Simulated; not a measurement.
Property card for YGa₂

These are results of an electronic-structure code, DFT PBE, scalar-relativistic, plane waves, PAW, not measurements.

Plane waves to 420 eV, a k mesh through Γ of 12×12×10 on the computed 3-atom cell and Gaussian smearing (0.10 eV); no spin polarisation.

The structure is relaxed at this level of theory with its symmetry kept. Whether it is the stable form of this composition wasn't checked.

```yaml
crystal:
  lattice:
    - [4.21740, 0.00000, 0.00000]
    - [-2.10870, 3.65238, 0.00000]
    - [0.00000, 0.00000, 4.11721]
  atoms:
    - { symbol: Y, position: [0.00000, 0.00000, 0.00000] }
    - { symbol: Ga, position: [0.33333, 0.66667, 0.50000] }
    - { symbol: Ga, position: [0.66667, 0.33333, 0.50000] }
```

(1) Formation energy from the elements' standard states (uncorrected)?

(2) Density of states at the Fermi level?

(3) Löwdin character within 0.5 eV of the Fermi level?

(4) Bader charges (e)?

Answers

(1) -0.665 eV/atom.

(2) 1.24 states/eV per cell.

(3) Y 4d 62 %, Ga 4p 34 %.

(4) Y (1 in the cell) 1.53, Ga (2 in the cell) -0.77.

Cost: 9 runs of about 8.6 core-minutes in all, on Intel Xeon Platinum 8259CL (Skylake/Cascade Lake) (shared hosts).